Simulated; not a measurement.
# CaCd2P2: a line through an energy map

Aim: follow the energy of CaCd2P2 (P-3m1, No. 164; 5 atoms in the cell) along one coordinate, volume per atom at fixed shape, with the other held at shift of P4 along [0 0 1] = −0.400 Å.

Program: an electronic-structure code. Level of theory: DFT LDA, scalar-relativistic, plane waves, PAW. These are calculated values, not measurements.

## Step 1: The starting structure

The structure is trigonal, space group P-3m1 (No. 164). Conventional cell: a = 4.199 Å, b = 4.199 Å, c = 6.835 Å, α = 90.00°, β = 90.00°, γ = 120.00°. Ca (site symmetry -3m) is surrounded by 6 P at 2.92 Å. Cd (site symmetry 3m) has 4 P at 2.57 to 2.74 Å as nearest neighbours. Around P (site symmetry 3m) lie 4 Cd at 2.57 to 2.74 Å and 3 Ca at 2.92 Å.

Coordinates:

```
Ca Cd P
1.0
     4.19901    0.00000    0.00000
    -2.09951    3.63645    0.00000
     0.00000    0.00000    6.83470
Ca Cd P
1 2 2
Direct
  0.00000 0.00000 0.00000
  0.33333 0.66667 0.63847
  0.66667 0.33333 0.36153
  0.33333 0.66667 0.23760
  0.66667 0.33333 0.76240
```

This cell was relaxed beforehand with the same method: volume 20.87 Å³/atom, gap on the mesh 0.91 eV.

## Step 2: Plan of the line

Atoms count from 1 in the order of the input.

The energy is mapped over a free internal coordinate and the cell.

The axes are (1) shift of P4 along [0 0 1], its symmetry partners moved as symmetry demands (measured in the relaxed cell): 7 values from −0.400 Å; (2) volume per atom at fixed shape: 7 values from 19.20 to 22.54 Å³.

Nothing else is relaxed (all other coordinates fixed). Energies count from the relaxed crystal. Points are written as (first, second).

## Step 3: The run at (−0.400 Å, 19.20 Å³)

input.yaml reads:

```yaml
crystal:
  lattice:
    - [4.0839131371, 0.0, 0.0]
    - [-2.0419565685, 3.5367725236, 0.0]
    - [0.0, 0.0, 6.6473520063]
  atoms:
    - { symbol: Ca, position: [0.0, 0.0, 0.0] }
    - { symbol: Cd, position: [0.3333333333, 0.6666666667, 0.6384687327] }
    - { symbol: Cd, position: [0.6666666667, 0.3333333333, 0.3615312673] }
    - { symbol: P, position: [0.3333333333, 0.6666666667, 0.1790753456] }
    - { symbol: P, position: [0.6666666667, 0.3333333333, 0.8209246544] }
basis:
  ecutwfc: 420
kpoints:
  mp_grid: { grid: [9, 9, 4] }
hamiltonian:
  xc: lda
scf:
  occupations: { method: gaussian, width: 0.05 }
output:
  forces: true
  stress: true
  eigenvalues: true
```

On the command line:

```sh
$ dft run input.yaml --threads 1 --pin off --max-ram 2048MiB --backend cpu --events-out ev --progress --plain --runs-dir out
```

The log of the run, cut to the lines that bear on the results:

```text
Warning: RAYON_NUM_THREADS=1 ignored (pool sized by the plan → 1); use --threads N
[...]
Pseudopotentials: kind: paw
Pseudopotential: Ca, paw, valence charge 10, recommended cutoff 420 eV (normal), Ca.paw
Pseudopotential: Cd, paw, valence charge 20, recommended cutoff 420 eV (normal), Cd.paw
Pseudopotential: P, paw, valence charge 5, recommended cutoff 420 eV (normal), P.paw
Functional definition: SPW92
[...]
Crystal: 5 atoms, lattice volume = 96.014 Å³
Basis set: ecut = 420 eV, 1835 PW (Γ)
Bands: 36, of which v1, the nominal top of the filled ones, is band 30 counted from 1 (29 counted from 0)
Symmetry: 12 space group operations
Space group: P-3m1 (ITA 164), of the structure as read, at distance tolerance 4.6e-5 Å
k-points: 43 of 324
[...]
SCF iter   1: F=—  HF=-19462.237688 eV  |F-HF|=—  |Δ(HF+E_count)|=         —  Δρ=8.71e-3  dr2=1.37e-1  ethr=1.77e-3  ⟨swp⟩=9.1  Hψ=7305  notcnv=0
[...]
SCF iter   7: F=-19462.206858 eV  HF=-19462.206858 eV  |F-HF|=8.64e-9  |Δ(HF+E_count)|=   8.48e-8  Δρ=6.14e-6  dr2=3.02e-8  ethr=1.67e-10  ⟨swp⟩=6.2  Hψ=6857  notcnv=0
[...]
SCF converged after 7 iterations
Free energy (F): -19462.206858 eV
[...]
E sigma→0 (E₀):  -19462.206843 eV
Entropy (-TS):   -0.000029 eV (-0.006 meV/atom)
Fermi energy:    11.848037 eV
[...]
--- Forces (eV/Å), atoms counted from 1 ---
  atom   1  Ca    -0.00000000    -0.00000000     0.00000000
  atom   2  Cd     0.00000000    -0.00000000     0.11103529
  atom   3  Cd    -0.00000000     0.00000000    -0.11103529
  atom   4  P      0.00000000    -0.00000000     2.69733840
  atom   5  P     -0.00000000     0.00000000    -2.69733840
[...]
--- Stress (GPa, compression-positive) ---
        7.862244      -0.000000       0.000000
       -0.000000       7.862244      -0.000000
        0.000000      -0.000000       1.513911
  P = ⅓ Tr σ = 5.7461 GPa (57.461 kbar)
--- Band table (eV; the first three rows and the last of 43) ---
[...]
```

Wall time 5.5 s (1 thread of Intel Xeon Platinum 8375C at 2.90GHz (Ice Lake), shared host); peak memory 0.46 GiB.

On the map this point reads 237 meV/atom.

## Step 4: Point (−0.400 Å, 19.76 Å³)

Edit input.yaml of step 3 so:

```diff
@@ -2,5 +2,5 @@
   lattice:
-    - [4.0839131371, 0.0, 0.0]
-    - [-2.0419565685, 3.5367725236, 0.0]
-    - [0.0, 0.0, 6.6473520063]
+    - [4.1229960203, 0.0, 0.0]
+    - [-2.0614980101, 3.5706192933, 0.0]
+    - [0.0, 0.0, 6.7109668956]
   atoms:
```

On the command line:

```sh
$ dft run input.yaml --threads 1 --pin off --max-ram 2048MiB --backend cpu --events-out ev --progress --plain --runs-dir out
```

The log of the run, cut to the lines that bear on the results:

```text
Warning: RAYON_NUM_THREADS=1 ignored (pool sized by the plan → 1); use --threads N
[...]
[... 5 set-up lines as earlier in the session ...]
[...]
Crystal: 5 atoms, lattice volume = 98.797 Å³
Basis set: ecut = 420 eV, 1943 PW (Γ)
Bands: 36, of which v1, the nominal top of the filled ones, is band 30 counted from 1 (29 counted from 0)
[... 2 set-up lines as earlier in the session ...]
k-points: 43 of 324
[...]
SCF iter   1: F=—  HF=-19462.315304 eV  |F-HF|=—  |Δ(HF+E_count)|=         —  Δρ=8.62e-3  dr2=1.38e-1  ethr=1.77e-3  ⟨swp⟩=8.9  Hψ=7292  notcnv=0
[...]
SCF iter   7: F=-19462.284069 eV  HF=-19462.284069 eV  |F-HF|=1.47e-8  |Δ(HF+E_count)|=   3.98e-8  Δρ=5.94e-6  dr2=3.19e-8  ethr=1.67e-10  ⟨swp⟩=8.2  Hψ=6294  notcnv=0
[...]
SCF converged after 7 iterations
Free energy (F): -19462.284069 eV
[...]
E sigma→0 (E₀):  -19462.284051 eV
Entropy (-TS):   -0.000038 eV (-0.008 meV/atom)
Fermi energy:    11.361284 eV
[...]
--- Forces (eV/Å), atoms counted from 1 ---
  atom   1  Ca    -0.00000000     0.00000000     0.00000000
  atom   2  Cd    -0.00000000     0.00000000     0.15726302
  atom   3  Cd     0.00000000    -0.00000000    -0.15726302
  atom   4  P     -0.00000000     0.00000000     2.62406058
  atom   5  P      0.00000000    -0.00000000    -2.62406058
[...]
--- Stress (GPa, compression-positive) ---
        5.099694       0.000000       0.000000
        0.000000       5.099694      -0.000000
        0.000000      -0.000000      -0.575206
  P = ⅓ Tr σ = 3.2081 GPa (32.081 kbar)
--- Band table (eV; the first three rows and the last of 43) ---
[...]
```

Wall time 5 s (1 thread of Intel Xeon Platinum 8375C at 2.90GHz (Ice Lake), shared host); peak memory 0.46 GiB.

Energy on the map's scale: 221 meV/atom.

## Step 5: Point (−0.400 Å, 20.32 Å³)

Edit input.yaml of step 4 so:

```diff
@@ -2,5 +2,5 @@
   lattice:
-    - [4.1229960203, 0.0, 0.0]
-    - [-2.0614980101, 3.5706192933, 0.0]
-    - [0.0, 0.0, 6.7109668956]
+    - [4.1613516742, 0.0, 0.0]
+    - [-2.0806758371, 3.6038362639, 0.0]
+    - [0.0, 0.0, 6.7733980797]
   atoms:
```

On the command line:

```sh
$ dft run input.yaml --threads 1 --pin off --max-ram 2048MiB --backend cpu --events-out ev --progress --plain --runs-dir out
```

The log of the run, cut to the lines that bear on the results:

```text
[...]
SCF converged after 7 iterations
Free energy (F): -19462.320301 eV
[...]
E sigma→0 (E₀):  -19462.320275 eV
Entropy (-TS):   -0.000053 eV (-0.011 meV/atom)
Fermi energy:    10.900087 eV
[...]
--- Forces (eV/Å), atoms counted from 1 ---
  atom   1  Ca    -0.00000000     0.00000000     0.00000000
  atom   2  Cd     0.00000000    -0.00000000     0.19955776
  atom   3  Cd    -0.00000000     0.00000000    -0.19955776
  atom   4  P      0.00000000    -0.00000000     2.55012111
  atom   5  P     -0.00000000     0.00000000    -2.55012111
[...]
--- Stress (GPa, compression-positive) ---
        2.704453       0.000000      -0.000000
       -0.000000       2.704453       0.000000
       -0.000000       0.000000      -2.361153
  P = ⅓ Tr σ = 1.0159 GPa (10.159 kbar)
--- Band table (eV; the first three rows and the last of 43) ---
[...]
```

Run time: 5.9 s. Hardware: 1 thread of Intel Xeon Platinum 8375C at 2.90GHz (Ice Lake), shared host; peak memory 0.46 GiB.

On the map this point reads 214 meV/atom.

## Step 6: Grid point (−0.400 Å, 20.87 Å³)

Edit input.yaml of step 5 so:

```diff
@@ -2,5 +2,5 @@
   lattice:
-    - [4.1613516742, 0.0, 0.0]
-    - [-2.0806758371, 3.6038362639, 0.0]
-    - [0.0, 0.0, 6.7733980797]
+    - [4.1990111539, 0.0, 0.0]
+    - [-2.0995055769, 3.6364503301, 0.0]
+    - [0.0, 0.0, 6.8346961068]
   atoms:
```

On the command line:

```sh
$ dft run input.yaml --threads 1 --pin off --max-ram 2048MiB --backend cpu --events-out ev --progress --plain --runs-dir out
```

The log of the run, cut to the lines that bear on the results:

```text
Warning: RAYON_NUM_THREADS=1 ignored (pool sized by the plan → 1); use --threads N
[...]
[... 5 set-up lines as earlier in the session ...]
[...]
Crystal: 5 atoms, lattice volume = 104.362 Å³
Basis set: ecut = 420 eV, 1985 PW (Γ)
Bands: 36, of which v1, the nominal top of the filled ones, is band 30 counted from 1 (29 counted from 0)
[... 1 set-up line as earlier in the session ...]
Space group: P-3m1 (ITA 164), of the structure as read, at distance tolerance 4.7e-5 Å
k-points: 43 of 324
[...]
SCF iter   1: F=—  HF=-19462.353218 eV  |F-HF|=—  |Δ(HF+E_count)|=         —  Δρ=8.44e-3  dr2=1.39e-1  ethr=1.77e-3  ⟨swp⟩=9.4  Hψ=7409  notcnv=0
[...]
SCF iter   8: F=-19462.321090 eV  HF=-19462.321090 eV  |F-HF|=3.91e-9  |Δ(HF+E_count)|=   1.63e-8  Δρ=2.85e-6  dr2=9.93e-9  ethr=1.67e-10  ⟨swp⟩=7.9  Hψ=5671  notcnv=0
[...]
SCF converged after 8 iterations
Free energy (F): -19462.321090 eV
[...]
E sigma→0 (E₀):  -19462.321050 eV
Entropy (-TS):   -0.000079 eV (-0.016 meV/atom)
Fermi energy:    10.462611 eV
[...]
--- Forces (eV/Å), atoms counted from 1 ---
  atom   1  Ca     0.00000000    -0.00000000     0.00000000
  atom   2  Cd     0.00000000     0.00000000     0.23820187
  atom   3  Cd    -0.00000000    -0.00000000    -0.23820187
  atom   4  P      0.00000000     0.00000000     2.47612419
  atom   5  P     -0.00000000    -0.00000000    -2.47612419
[...]
--- Stress (GPa, compression-positive) ---
        0.626942      -0.000000       0.000000
       -0.000000       0.626942       0.000000
        0.000000       0.000000      -3.886069
  P = ⅓ Tr σ = -0.8774 GPa (-8.774 kbar)
--- Band table (eV; the first three rows and the last of 43) ---
[...]
```

Wall time 5.3 s (1 thread of Intel Xeon Platinum 8375C at 2.90GHz (Ice Lake), shared host); peak memory 0.47 GiB.

That is 214 meV/atom from the zero.

## Step 7: Changing settings: mp_grid.grid [14, 14, 6]

Edit input.yaml of step 6 so:

```diff
@@ -14,3 +14,3 @@
 kpoints:
-  mp_grid: { grid: [9, 9, 4] }
+  mp_grid: { grid: [14, 14, 6] }
 hamiltonian:
@@ -21,3 +21,3 @@
   forces: true
+  eigenvalues: true
   stress: true
-  eigenvalues: true
```

On the command line:

```sh
$ dft run input.yaml --threads 1 --pin off --max-ram 2048MiB --backend cpu --events-out ev --progress --plain --runs-dir out
```

The log of the run, cut to the lines that bear on the results:

```text
Warning: RAYON_NUM_THREADS=1 ignored (pool sized by the plan → 1); use --threads N
[...]
[... 5 set-up lines as earlier in the session ...]
[...]
Crystal: 5 atoms, lattice volume = 104.362 Å³
Basis set: ecut = 420 eV, 1985 PW (Γ)
Bands: 36, of which v1, the nominal top of the filled ones, is band 30 counted from 1 (29 counted from 0)
[... 2 set-up lines as earlier in the session ...]
k-points: 128 of 1176
[...]
SCF iter   1: F=—  HF=-19462.353588 eV  |F-HF|=—  |Δ(HF+E_count)|=         —  Δρ=8.44e-3  dr2=1.39e-1  ethr=1.77e-3  ⟨swp⟩=9.3  Hψ=22015  notcnv=0
[...]
SCF iter   8: F=-19462.321432 eV  HF=-19462.321432 eV  |F-HF|=3.63e-9  |Δ(HF+E_count)|=   1.76e-8  Δρ=2.82e-6  dr2=9.70e-9  ethr=1.67e-10  ⟨swp⟩=8.0  Hψ=16409  notcnv=0
[...]
SCF converged after 8 iterations
Free energy (F): -19462.321432 eV
[...]
E sigma→0 (E₀):  -19462.321421 eV
Entropy (-TS):   -0.000022 eV (-0.004 meV/atom)
Fermi energy:    10.462563 eV
[...]
--- Forces (eV/Å), atoms counted from 1 ---
  atom   1  Ca     0.00000000     0.00000000     0.00000000
  atom   2  Cd     0.00000000     0.00000000     0.23806669
  atom   3  Cd    -0.00000000    -0.00000000    -0.23806669
  atom   4  P      0.00000000     0.00000000     2.47836999
  atom   5  P     -0.00000000    -0.00000000    -2.47836999
[...]
--- Stress (GPa, compression-positive) ---
        0.612018      -0.000000       0.000000
       -0.000000       0.612018       0.000000
        0.000000       0.000000      -3.860191
  P = ⅓ Tr σ = -0.8787 GPa (-8.787 kbar)
--- Band table (eV; the first three rows and the last of 128) ---
[...]
```

Wall time 16 s (1 thread of Intel Xeon Platinum 8375C at 2.90GHz (Ice Lake), shared host); peak memory 0.64 GiB.

| run | ending | energy change | pressure (GPa) | gap (eV) | force (eV/Å) | cycles | time |
| --- | --- | --- | --- | --- | --- | --- | --- |
| step 6 | converged | 0 | -0.9 | 0.11 | 2.48 | 8 | 5.3 s |
| variant | converged | -0.1 meV/atom | -0.9 | 0.11 | 2.48 | 8 | 16 s |

Changing the k-point mesh leaves the energy as it was (-0.1 meV/atom). Cost: the same number of cycles, 16 s against 5.3 s.

## Step 8: Point (−0.400 Å, 21.43 Å³)

Edit input.yaml of step 6 so:

```diff
@@ -2,5 +2,5 @@
   lattice:
-    - [4.1990111539, 0.0, 0.0]
-    - [-2.0995055769, 3.6364503301, 0.0]
-    - [0.0, 0.0, 6.8346961068]
+    - [4.2360106282, 0.0, 0.0]
+    - [-2.1180053141, 3.6684928147, 0.0]
+    - [0.0, 0.0, 6.8949198484]
   atoms:
```

On the command line:

```sh
$ dft run input.yaml --threads 1 --pin off --max-ram 2048MiB --backend cpu --events-out ev --progress --plain --runs-dir out
```

The log of the run, cut to the lines that bear on the results:

```text
[...]
SCF converged after 7 iterations
Free energy (F): -19462.291291 eV
[...]
E sigma→0 (E₀):  -19462.291233 eV
Entropy (-TS):   -0.000116 eV (-0.023 meV/atom)
Fermi energy:    10.047217 eV
[...]
--- Forces (eV/Å), atoms counted from 1 ---
  atom   1  Ca     0.00000000    -0.00000000     0.00000000
  atom   2  Cd     0.00000000    -0.00000000     0.27340315
  atom   3  Cd    -0.00000000     0.00000000    -0.27340315
  atom   4  P      0.00000000    -0.00000000     2.40242819
  atom   5  P     -0.00000000     0.00000000    -2.40242819
[...]
--- Stress (GPa, compression-positive) ---
       -1.175915       0.000000      -0.000000
        0.000000      -1.175915       0.000000
       -0.000000      -0.000000      -5.186443
  P = ⅓ Tr σ = -2.5128 GPa (-25.128 kbar)
--- Band table (eV; the first three rows and the last of 43) ---
[...]
```

It took 6.1 s on 1 thread of Intel Xeon Platinum 8375C at 2.90GHz (Ice Lake), shared host; peak memory 0.45 GiB.

Energy on the map's scale: 220 meV/atom.

## Step 9: Changing settings: xc pbe, dispersion d3bj, ecutwfc left to its default

Edit input.yaml of step 8 so:

```diff
@@ -11,4 +11,2 @@
     - { symbol: P, position: [0.6666666667, 0.3333333333, 0.8209246544] }
-basis:
-  ecutwfc: 420
 kpoints:
@@ -16,3 +14,4 @@
 hamiltonian:
-  xc: lda
+  xc: pbe
+  dispersion: d3bj
 scf:
@@ -21,3 +20,3 @@
   forces: true
+  eigenvalues: true
   stress: true
-  eigenvalues: true
```

On the command line:

```sh
$ dft run input.yaml --threads 1 --pin off --max-ram 2048MiB --backend cpu --events-out ev --progress --plain --runs-dir out
```

The log of the run, cut to the lines that bear on the results:

```text
Warning: RAYON_NUM_THREADS=1 ignored (pool sized by the plan → 1); use --threads N
[...]
[... 4 set-up lines as earlier in the session ...]
Functional definition: PBE
[...]
Crystal: 5 atoms, lattice volume = 107.146 Å³
Basis set: ecut = 420 eV, 2093 PW (Γ), exchange–correlation on 60×60×96 points (8 copies of the dense FFT grid, shifted against one another)
Bands: 36, of which v1, the nominal top of the filled ones, is band 30 counted from 1 (29 counted from 0)
[... 2 set-up lines as earlier in the session ...]
k-points: 43 of 324
[...]
SCF iter   1: F=—  HF=-19840.986909 eV  |F-HF|=—  |Δ(HF+E_count)|=         —  Δρ=2.32e-3  dr2=2.56e-2  ethr=1.77e-3  ⟨swp⟩=9.6  Hψ=7457  notcnv=0
[...]
SCF iter   7: F=-19840.982912 eV  HF=-19840.982912 eV  |F-HF|=1.23e-8  |Δ(HF+E_count)|=   4.50e-8  Δρ=3.24e-6  dr2=1.47e-8  ethr=1.67e-10  ⟨swp⟩=4.3  Hψ=4929  notcnv=0
[...]
SCF converged after 7 iterations
Free energy (F): -19840.982912 eV
[...]
E sigma→0 (E₀):  -19840.982910 eV
Entropy (-TS):   -0.000004 eV (-0.001 meV/atom)
Fermi energy:    10.369486 eV
[...]
--- Forces (eV/Å), atoms counted from 1 ---
  atom   1  Ca     0.00000000    -0.00000000     0.00000000
  atom   2  Cd     0.00000000    -0.00000000     0.24025644
  atom   3  Cd    -0.00000000     0.00000000    -0.24025644
  atom   4  P      0.00000000    -0.00000000     2.41622158
  atom   5  P     -0.00000000     0.00000000    -2.41622158
[...]
--- Stress (GPa, compression-positive) ---
        1.631018       0.000000      -0.000000
       -0.000000       1.631018       0.000000
       -0.000000       0.000000      -2.645735
  P = ⅓ Tr σ = 0.2054 GPa (2.054 kbar)
--- Band table (eV; the first three rows and the last of 43) ---
[...]
```

It took 5.5 s on 1 thread of Intel Xeon Platinum 8375C at 2.90GHz (Ice Lake), shared host; peak memory 0.48 GiB.

| run | ending | energy change | pressure (GPa) | gap (eV) | force (eV/Å) | cycles | time |
| --- | --- | --- | --- | --- | --- | --- | --- |
| step 8 | converged | - | -2.5 | 0.09 | 2.40 | 7 | 6.1 s |
| variant | converged | not comparable | 0.2 | 0.21 | 2.42 | 7 | 5.5 s |

After a change of functional the difference of the totals has no physical meaning; the pressure goes from -2.5 to 0.2 GPa and the gap on the mesh goes from 0.09 to 0.21 eV. The dispersion term changed too.

## Step 10: Grid point (−0.400 Å, 21.99 Å³)

Edit input.yaml of step 8 so:

```diff
@@ -2,5 +2,5 @@
   lattice:
-    - [4.2360106282, 0.0, 0.0]
-    - [-2.1180053141, 3.6684928147, 0.0]
-    - [0.0, 0.0, 6.8949198484]
+    - [4.272373013, 0.0, 0.0]
+    - [-2.1361865065, 3.6999835637, 0.0]
+    - [0.0, 0.0, 6.9541066047]
   atoms:
```

On the command line:

```sh
$ dft run input.yaml --threads 1 --pin off --max-ram 2048MiB --backend cpu --events-out ev --progress --plain --runs-dir out
```

The log of the run, cut to the lines that bear on the results:

```text
[...]
SCF converged after 7 iterations
Free energy (F): -19462.235076 eV
[...]
E sigma→0 (E₀):  -19462.234995 eV
Entropy (-TS):   -0.000162 eV (-0.032 meV/atom)
Fermi energy:    9.652594 eV
[...]
--- Forces (eV/Å), atoms counted from 1 ---
  atom   1  Ca     0.00000000    -0.00000000     0.00000000
  atom   2  Cd     0.00000000    -0.00000000     0.30544403
  atom   3  Cd    -0.00000000     0.00000000    -0.30544403
  atom   4  P      0.00000000    -0.00000000     2.32939128
  atom   5  P     -0.00000000     0.00000000    -2.32939128
[...]
--- Stress (GPa, compression-positive) ---
       -2.740228       0.000000      -0.000000
        0.000000      -2.740228       0.000000
       -0.000000       0.000000      -6.292915
  P = ⅓ Tr σ = -3.9245 GPa (-39.245 kbar)
--- Band table (eV; the first three rows and the last of 43) ---
[...]
```

It took 5.6 s on 1 thread of Intel Xeon Platinum 8375C at 2.90GHz (Ice Lake), shared host; peak memory 0.48 GiB.

That is 231 meV/atom from the zero.

## Step 11: The run at (−0.400 Å, 22.54 Å³)

Edit input.yaml of step 10 so:

```diff
@@ -2,5 +2,5 @@
   lattice:
-    - [4.272373013, 0.0, 0.0]
-    - [-2.1361865065, 3.6999835637, 0.0]
-    - [0.0, 0.0, 6.9541066047]
+    - [4.3081267507, 0.0, 0.0]
+    - [-2.1540633753, 3.7309472088, 0.0]
+    - [0.0, 0.0, 7.012302671]
   atoms:
```

On the command line:

```sh
$ dft run input.yaml --threads 1 --pin off --max-ram 2048MiB --backend cpu --events-out ev --progress --plain --runs-dir out
```

The log of the run, cut to the lines that bear on the results:

```text
[...]
SCF converged after 8 iterations
Free energy (F): -19462.156062 eV
[...]
E sigma→0 (E₀):  -19462.155959 eV
Entropy (-TS):   -0.000207 eV (-0.041 meV/atom)
Fermi energy:    9.277553 eV
[...]
--- Forces (eV/Å), atoms counted from 1 ---
  atom   1  Ca    -0.00000000     0.00000000     0.00000000
  atom   2  Cd     0.00000000     0.00000000     0.33456454
  atom   3  Cd    -0.00000000    -0.00000000    -0.33456454
  atom   4  P      0.00000000     0.00000000     2.25730691
  atom   5  P     -0.00000000    -0.00000000    -2.25730691
[...]
--- Stress (GPa, compression-positive) ---
       -4.097186       0.000000      -0.000000
       -0.000000      -4.097186      -0.000000
       -0.000000      -0.000000      -7.231884
  P = ⅓ Tr σ = -5.1421 GPa (-51.421 kbar)
--- Band table (eV; the first three rows and the last of 43) ---
[...]
```

Wall time 6.2 s (1 thread of Intel Xeon Platinum 8375C at 2.90GHz (Ice Lake), shared host); peak memory 0.49 GiB.

On the map this point reads 247 meV/atom.

## Step 12: The line in numbers

| volume per atom at fixed shape (Å³) | step | energy (meV/atom) | slope (meV/atom per Å³) | pressure (GPa) | band gap on the k-mesh (eV) | largest force on an atom (eV/Å) |
| --- | --- | --- | --- | --- | --- | --- |
| 19.20 | 3 | 237 | −36 | 5.7 | 0.146 | 2.70 |
| 19.76 | 4 | 221 | −20 | 3.2 | 0.137 | 2.62 |
| 20.32 | 5 | 214 | −6 | 1.0 | 0.123 | 2.55 |
| 20.87 | 6 | 214 | 5 | −0.9 | 0.106 | 2.48 |
| 21.43 | 8 | 220 | 16 | −2.5 | 0.086 | 2.40 |
| 21.99 | 10 | 231 | 24 | −3.9 | 0.063 | 2.33 |
| 22.54 | 11 | 247 | 32 | −5.1 | 0.039 | 2.26 |

Energies count from the relaxed crystal. Slopes come from the forces and the stress, not from differences of energies.

| run | outcome |
| --- | --- |
| step 7, run with mp_grid.grid [14, 14, 6] (against step 6) | -0.1 meV/atom |
| step 9, run with xc pbe, dispersion d3bj, ecutwfc left to its default (against step 8) | converged; the pressure goes from -2.5 to 0.2 GPa; the gap on the mesh goes from 0.09 to 0.21 eV |

**Reading.** The lowest point of the line is at 20.87 Å³, 214 meV/atom from the zero. A fit to energies and slopes at the lowest point and its two neighbours puts the minimum at 20.605 Å³, with a curvature of about 21 meV/atom per (Å³)². V·d²E/dV² there is about 70 GPa, a bulk modulus under this line's constraint. The highest point, at 22.54 Å³, lies 33 meV/atom above the lowest. This is one cut through a surface in two coordinates; the map's lowest point lies off it. With the other coordinates free, the energies away from the reference would be the same or lower.
